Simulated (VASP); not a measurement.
# WS2 (R3m) in VASP: further runs

Runs on WS2. Level: PBEsol+D3(BJ). Tasks: relaxation of cell and atoms.

Everything below comes from runs of VASP 6.6.1. Logs are shortened: lines on timing, memory, paths and dates and some standing lists are left out, and cuts for length are marked.

### Step 1. The structure

The structure is trigonal, space group R3m (No. 160). Conventional cell: a = 3.158 Å, b = 3.158 Å, c = 18.490 Å, α = 90.00°, β = 90.00°, γ = 120.00°. W (site symmetry 3m) is surrounded by 6 S at 2.39 to 2.42 Å. Around S (site symmetry 3m) lie 3 W at 2.39 Å. Around S (site symmetry 3m) lie 3 W at 2.42 Å.

Measurements of this composition are mostly on another form, of space group No. 194.

### Step 2. Relaxation of cell and atoms, PBEsol+D3(BJ)

The input, INCAR:

```
  PREC = Accurate
  ENCUT = 520
  EDIFF = 1E-7
  ISMEAR = 0
  SIGMA = 0.02
  LREAL = False
  LASPH = True
  NELM = 60
  ALGO = Fast
  ISIF = 3
  LWAVE = False
  LCHARG = False
  GGA = PS
  IVDW = 12
  IBRION = 2
  NSW = 80
  EDIFFG = -0.002
```

The input, KPOINTS:

```
Automatic mesh
0
Gamma
  3 3 3
```

The input, POSCAR:

```
WS2
1.0
    1.5790000000      0.9116360800      6.1633333300
   -1.5790000000      0.9116360800      6.1633333300
    0.0000000000     -1.8232721500      6.1633333300
W S
1 2
Direct
    0.0000000000      0.0000000000      0.0000000000
    0.2497000000      0.2497000000      0.2497000000
    0.4190000000      0.4190000000      0.4190000000
```

Potentials or basis: VASP PAW PBE potentials, release 64 (W_sv, S).

Run with:

```bash
cat potpaw_PBE.64/W_sv/POTCAR potpaw_PBE.64/S/POTCAR > POTCAR
mpirun -np 1 vasp_std > vasp.out
```

OUTCAR:

```text
PREC = Accurate
   ENCUT = 520
   EDIFF = 1E-7
   ISMEAR = 0
   LREAL = False
   LASPH = True
   NELM = 60
   ISIF = 3
   GGA = PS
   IVDW = 12
   IBRION = 2
   NSW = 80
   EDIFFG = -0.002
 IVDW          = 12

 ion  position               nearest neighbor table
   1  0.000  0.000  0.000-   2 2.39   2 2.39   2 2.39   3 2.42   3 2.42   3 2.42
   2  0.250  0.250  0.250-   1 2.39   1 2.39   1 2.39
   3  0.419  0.419  0.419-   1 2.42   1 2.42   1 2.42

  LATTYP: Found a trigonal (rhomboedric) cell.
 ALAT       =     6.4273633069
 COS(alpha) =     0.8792940833

  Lattice vectors:

 A1 = (   1.5790000000,   0.9116360800,   6.1633333300)
 A2 = (  -1.5790000000,   0.9116360800,   6.1633333300)
 A3 = (   0.0000000000,  -1.8232721500,   6.1633333300)

Analysis of symmetry for initial positions (statically):
=====================================================================
 Subroutine PRICEL returns:
 Original cell was already a primitive cell.

 Routine SETGRP: Setting up the symmetry group for a
 trigonal (rhombohedral) supercell.

 Subroutine GETGRP returns: Found  6 space group operations
 (whereof  6 operations were pure point group operations)
 out of a pool of 12 trial point group operations.

The static configuration has the point symmetry C_3v.

Analysis of symmetry for dynamics (positions and initial velocities):
=====================================================================
 Subroutine PRICEL returns:
 Original cell was already a primitive cell.

 Routine SETGRP: Setting up the symmetry group for a
 trigonal (rhombohedral) supercell.

 Subroutine GETGRP returns: Found  6 space group operations
 (whereof  6 operations were pure point group operations)
 out of a pool of 12 trial point group operations.

The dynamic configuration has the point symmetry C_3v.

 Subroutine INISYM returns: Found  6 space group operations
 (whereof  6 operations are pure point group operations),
 and found     1 'primitive' translations

----------------------------------------------------------------------------------------

                                     Primitive cell

  volume of cell :      53.2317

  direct lattice vectors                    reciprocal lattice vectors
     1.579000000  0.911636080  6.163333330     0.316656111  0.182821491  0.054083288
    -1.579000000  0.911636080  6.163333330    -0.316656111  0.182821491  0.054083288
     0.000000000 -1.823272150  6.163333330     0.000000000 -0.365642982  0.054083288

  length of vectors
     6.427363307  6.427363307  6.427363306     0.369621147  0.369621147  0.369621147

  position of ions in fractional coordinates (direct lattice)
     0.000000000  0.000000000  0.000000000
     0.249700000  0.249700000  0.249700000
     0.419000000  0.419000000  0.419000000

  ion indices of the primitive-cell ions
   primitive index   ion index
                 1           1
                 2           2
                 3           3

----------------------------------------------------------------------------------------

 KPOINTS: Automatic mesh

Automatic generation of k-mesh.
 Grid dimensions read from file:
 generate k-points for:    3    3    3

 Generating k-lattice:

  Cartesian coordinates                     Fractional coordinates (reciprocal lattice)
     0.105552037  0.060940497  0.018027763     0.333333333  0.000000000  0.000000000
    -0.105552037  0.060940497  0.018027763     0.000000000  0.333333333  0.000000000
     0.000000000 -0.121880994  0.018027763     0.000000000  0.000000000  0.333333333

  Length of vectors
     0.123207049  0.123207049  0.123207049

  Shift w.r.t. Gamma in fractional coordinates (k-lattice)
     0.000000000  0.000000000  0.000000000

 Subroutine IBZKPT returns following result:
 ===========================================

 Found      6 irreducible k-points:

 Following reciprocal coordinates:
            Coordinates               Weight
  0.000000  0.000000  0.000000      1.000000
  0.333333 -0.000000  0.000000      6.000000
  0.333333  0.333333  0.000000      6.000000
 -0.333333  0.333333  0.000000      6.000000
  0.333333  0.333333  0.333333      2.000000
 -0.333333  0.333333  0.333333      6.000000
   k-points           NKPTS =      6   k-points in BZ     NKDIM =      6   number of bands    NBANDS=     17
   number of dos      NEDOS =    301   number of ions     NIONS =      3
   total plane-waves  NPLWV = 110592
   dimension x,y,z NGX =    48 NGY =   48 NGZ =   48
   dimension x,y,z NGXF=    96 NGYF=   96 NGZF=   96
   ions per type =               1   2
   NGX,Y,Z   is equivalent  to a cutoff of  12.42, 12.42, 12.42 a.u.
   NGXF,Y,Z  is equivalent  to a cutoff of  24.83, 24.83, 24.83 a.u.
 SYSTEM =  unknown system
   PREC   = accura    normal or accurate (medium, high low for compatibility)
   ISTART =      0    job   : 0-new  1-cont  2-samecut
   ICHARG =      2    charge: 1-file 2-atom 10-const
   ISPIN  =      1    spin polarized calculation?
   LNONCOLLINEAR =      F non collinear calculations
   LSORBIT =      F    spin-orbit coupling
   LASPH  =      T    aspherical Exc in radial PAW
   ENCUT  =  520.0 eV  38.22 Ry    6.18 a.u.  11.95 11.95 11.95*2*pi/ulx,y,z
   NELM   =     60;   NELMIN=  2; NELMDL= -5     # of ELM steps
   EDIFF  = 0.1E-06   stopping-criterion for ELM
   LREAL  =      F    real-space projection
   EDIFFG = -.2E-02   stopping-criterion for IOM
   NSW    =     80    number of steps for IOM
   IBRION =      2    ionic relax: 0-MD 1-quasi-New 2-CG
   NFREE  =      1    steps in history (QN), initial steepest desc. (CG)
   ISIF   =      3    stress and relaxation
   ISYM   =      2    0-nonsym 1-usesym 2-fastsym
   POTIM  = 0.5000    time-step for ionic-motion
   TEBEG  =    0.0;   TEEND  =   0.0 temperature during run
   PSTRESS=    0.0 pullay stress
   NELECT =      26.0000    total number of electrons
   NUPDOWN=      -1.0000    fix difference up-down
   EMIN   =  10.00;   EMAX   =-10.00  energy-range for DOS
   EFERMI =   0.00;   METHOD = LEGACY
   ISMEAR =     0;   SIGMA  =   0.02  broadening in eV -4-tet -1-fermi 0-gaus
   EFERMI_NEDOS =   21; number of points for ismear=-14 and -15
   IALGO  =     68    algorithm
   IMIX   =      4    mixing-type and parameters
     AMIX     =   0.40;   BMIX     =  1.00
     AMIX_MAG =   1.60;   BMIX_MAG =  1.00
  volume/ion in A,a.u.               =      17.74       119.74
  Fermi-wavevector in a.u.,A,eV,Ry     =   1.289266  2.436359 22.615687  1.662206
  Thomas-Fermi vector in A             =   2.421169
   LORBIT       =      0    0 simple, 1 ext, 2 COOP (PROOUT), +10 PAW based schemes
   GGA     = PS    functional components
   LHFCALC =     F    Hartree Fock is set to
   AEXX    =    0.0000 exact exchange contribution
   IVDW    =    12    specifies the selected vdW correction
   LEPSILON=     F    determine dielectric tensor
   LRPA    =     F    only Hartree local field effects (RPA)
 conjugate gradient relaxation of ions
 non-spin polarized calculation
 RMM-DIIS sequential band-by-band and
 Gauss-broadening in eV      SIGMA  =   0.02
  energy-cutoff  :      520.00
  volume of cell :       53.23
 maximum number of plane-waves:      1443
   NGX = 23   NGY = 23   NGZ = 23

--------------------------------------- Ionic step        1  -------------------------------------------

 number of electron      26.0000001 magnetization

 Free energy of the ion-electron system (eV)
  ---------------------------------------------------
  ext. energy  EPLUGINS =         0.00000000
  ---------------------------------------------------
  free energy    TOTEN  =       -25.20375588 eV

  energy without entropy =      -25.20375588  energy(sigma->0) =      -25.20375588

------------------------ aborting loop because EDIFF is reached ----------------------------------------

 Edisp (eV)   -1.15354

 E8    (eV) :    -0.7476

  FORCE on cell =-STRESS in cart. coord.  units (eV):
  Direction    XX          YY          ZZ          XY          YZ          ZX
  --------------------------------------------------------------------------------------
  -------------------------------------------------------------------------------------
  Total      -1.20539    -1.20539    -1.47415     0.00000    -0.00000     0.00000
  in kB     -36.27992   -36.27992   -44.36908     0.00000    -0.00000     0.00000
  external pressure =      -38.98 kB  Pullay stress =        0.00 kB
[... 100 lines left out ...]
  FREE ENERGIE OF THE ION-ELECTRON SYSTEM (eV)
  ---------------------------------------------------
  free  energy   TOTEN  =       -26.3765286076 eV

  energy  without entropy=      -26.3765286076  energy(sigma->0) =      -26.37652861

[... ionic steps 4 to 23 ...]

--------------------------------------- Ionic step       24  -------------------------------------------

 number of electron      26.0000000 magnetization

------------------------ aborting loop because EDIFF is reached ----------------------------------------

 Edisp (eV)   -1.21105

 E8    (eV) :    -0.7854
[... 71 lines left out ...]
  energy  without entropy=      -26.3843088028  energy(sigma->0) =      -26.38430880

--------------------------------------- Ionic step       26  -------------------------------------------

 number of electron      26.0000000 magnetization

 Free energy of the ion-electron system (eV)
  ---------------------------------------------------
  ext. energy  EPLUGINS =         0.00000000
  ---------------------------------------------------
  free energy    TOTEN  =       -25.17380829 eV

  energy without entropy =      -25.17380829  energy(sigma->0) =      -25.17380829

 E-fermi :   8.1507     XC(G=0): -11.3913

 val. band max:        7.9600462317   @ k =   0.3333   0.3333   0.3333
 cond. band min:       9.2865354677   @ k =  -0.3333   0.3333   0.0000
 fundamental gap:      1.3264892360
 Fermi energy:         8.1507362255

 k-point     1 :       0.0000    0.0000    0.0000
  band No.  band energies     occupation
      1     -66.4579      2.00000
      2     -30.8191      2.00000
      3     -30.5318      2.00000
      4     -30.5318      2.00000
      5      -7.8897      2.00000
      6      -5.7007      2.00000
[... 9 lines left out ...]
     16      10.6276      0.00000
     17      10.6276      0.00000
[... 132 lines left out ...]
  FREE ENERGIE OF THE ION-ELECTRON SYSTEM (eV)
  ---------------------------------------------------
  free  energy   TOTEN  =       -26.3843096915 eV

  energy  without entropy=      -26.3843096915  energy(sigma->0) =      -26.38430969

 reached required accuracy - stopping structural energy minimisation
```

It took 4.1 min on 1 thread of Intel Xeon 6975P-C (Granite Rapids), shared host; peak memory 0.35 GiB.

What came out:

```yaml
Free_energy: -26.3843 eV
Relaxed_volume: 16.96 Å³/atom
Relaxed_cell: a = 6.248 Å, b = 6.248 Å, c = 6.248 Å, α = 29.06°, β = 29.06°, γ = 29.06°
Space_group_after_relaxing_to_0.05_Å: R3m (No. 160)
Energy_gained_by_relaxing: 9.0 meV/atom
Ionic_steps: 26
Pressure_after_relaxing: 0.0 GPa
Band_gap_on_the_k_mesh: 1.33 eV, indirect (least direct gap 1.93 eV)
Dispersion_energy_per_atom: -0.403 eV
```

Step by step:
| step | energy change (eV) | largest force (eV/Å) | pressure (GPa) | volume (Å³) |
| --- | --- | --- | --- | --- |
| 1 | 0.0000 | 0.5969 | -3.90 | 53.23 |
| 2 | 0.0674 | 1.7526 | 9.55 | 49.97 |
| 3 | -0.0192 | 0.2664 | 0.00 | 52.15 |
| 4 | -0.0192 | 0.2708 | 0.08 | 52.13 |
| 5 | -0.0205 | 0.2497 | -0.47 | 52.05 |
| 6 | -0.0208 | 0.1509 | -0.30 | 52.07 |
| 7 | -0.0226 | 0.0763 | -0.24 | 51.84 |
| 8 | -0.0242 | 0.1356 | -0.04 | 51.18 |
| 9 | -0.0250 | 0.1144 | 0.10 | 51.05 |
| 10 | -0.0261 | 0.0618 | 0.48 | 50.72 |
| 11 | -0.0262 | 0.0475 | 0.61 | 50.60 |
| 12 | -0.0267 | 0.0429 | 0.18 | 50.72 |
| 13 | -0.0269 | 0.0615 | -0.16 | 50.81 |
| 14 | -0.0270 | 0.0265 | -0.03 | 50.81 |
| 15 | -0.0270 | 0.0150 | 0.02 | 50.80 |
| 16 | -0.0270 | 0.0137 | 0.02 | 50.80 |
| 17 | -0.0270 | 0.0095 | 0.02 | 50.81 |
| 18 | -0.0270 | 0.0220 | 0.00 | 50.82 |
| 19 | -0.0270 | 0.0160 | 0.00 | 50.82 |
| 20 | -0.0270 | 0.0151 | 0.01 | 50.82 |
| 21 | -0.0270 | 0.0136 | 0.02 | 50.83 |
| 22 | -0.0270 | 0.0110 | 0.04 | 50.85 |
| 23 | -0.0270 | 0.0160 | 0.09 | 50.90 |
| 24 | -0.0270 | 0.0102 | 0.06 | 50.87 |
| 25 | -0.0270 | 0.0044 | -0.03 | 50.90 |
| 26 | -0.0270 | 0.0013 | 0.00 | 50.89 |

Final structure:
```yaml
crystal:
  lattice:
    - [1.56743, 0.90496, 5.97962]
    - [-1.56743, 0.90496, 5.97962]
    - [0.00000, -1.80992, 5.97962]
  atoms:
    - { symbol: W, position: [0.00065, 0.00065, 0.00065] }
    - { symbol: S, position: [0.24734, 0.24734, 0.24734] }
    - { symbol: S, position: [0.42071, 0.42071, 0.42071] }
```

Caveat: the k mesh is coarse (spacing up to 0.77 Å⁻¹), so the values aren't converged; the PAW data sets were made with another functional, which shifts forces and pressure a little; spin-orbit coupling is left out, which moves the levels of the heavy elements; an odd mesh through Γ misses points on the zone boundary, where band edges often lie.

### Step 3. Relaxation of cell and atoms, PBEsol+D3(BJ)

This run uses another cell than the first one, of 16.96 Å³/atom, 0.956 times its volume.

INCAR is that of step 2.

KPOINTS is that of step 2.

The input, POSCAR:

```
WS2                                     
1.0
    1.5674341967      0.9049585602      5.9796245589
   -1.5674341967      0.9049585602      5.9796245589
   -0.0000000000     -1.8099171107      5.9796245590
  W               S             
     1     2
Direct
     0.0006503577032682    0.0006503577032682    0.0006503577033777
     0.2473413903205481    0.2473413903205481    0.2473413903205684
     0.4207082519761777    0.4207082519761777    0.4207082519760478
```

Potentials or basis: VASP PAW PBE potentials, release 64 (W_sv, S).

Run with:

```bash
cat potpaw_PBE.64/W_sv/POTCAR potpaw_PBE.64/S/POTCAR > POTCAR
mpirun -np 1 vasp_std > vasp.out
```

It took 14 s on 1 thread of Intel Xeon 6975P-C (Granite Rapids), shared host; peak memory 0.31 GiB.

It converged, with:

```
Free energy                : -26.3832 eV
Pressure after relaxing    : 0.0 GPa
Band gap on the k mesh     : 1.33 eV, indirect (least direct gap 1.93 eV)
Dispersion energy per atom : -0.403 eV
```

Final structure:
```cif
data_structure
_symmetry_space_group_name_H-M 'P 1'
_symmetry_Int_Tables_number 1
_cell_length_a 6.2475
_cell_length_b 6.2475
_cell_length_c 6.2475
_cell_angle_alpha 29.060
_cell_angle_beta 29.060
_cell_angle_gamma 29.060
_cell_volume 50.89
loop_
_atom_site_label
_atom_site_type_symbol
_atom_site_fract_x
_atom_site_fract_y
_atom_site_fract_z
_atom_site_occupancy
W1 W 0.00065 0.00065 0.00065 1
S1 S 0.24734 0.24734 0.24734 1
S2 S 0.42071 0.42071 0.42071 1
```

Levels at points of the mesh, in eV from the valence-band top:
```
           k point  band 9  band 10  band 11  band 12  band 13  band 14  band 15  band 16  band 17
(0.00, 0.00, 0.00)   -3.52    -2.30    -2.30    -1.33    -1.28     2.27     2.27     2.67     2.67
```

Caveat: the k mesh is coarse (spacing up to 0.78 Å⁻¹), so the values aren't converged; the relaxation stopped at its first step, so nothing moved; the PAW data sets were made with another functional, which shifts forces and pressure a little; spin-orbit coupling is left out, which moves the levels of the heavy elements; an odd mesh through Γ misses points on the zone boundary, where band edges often lie.
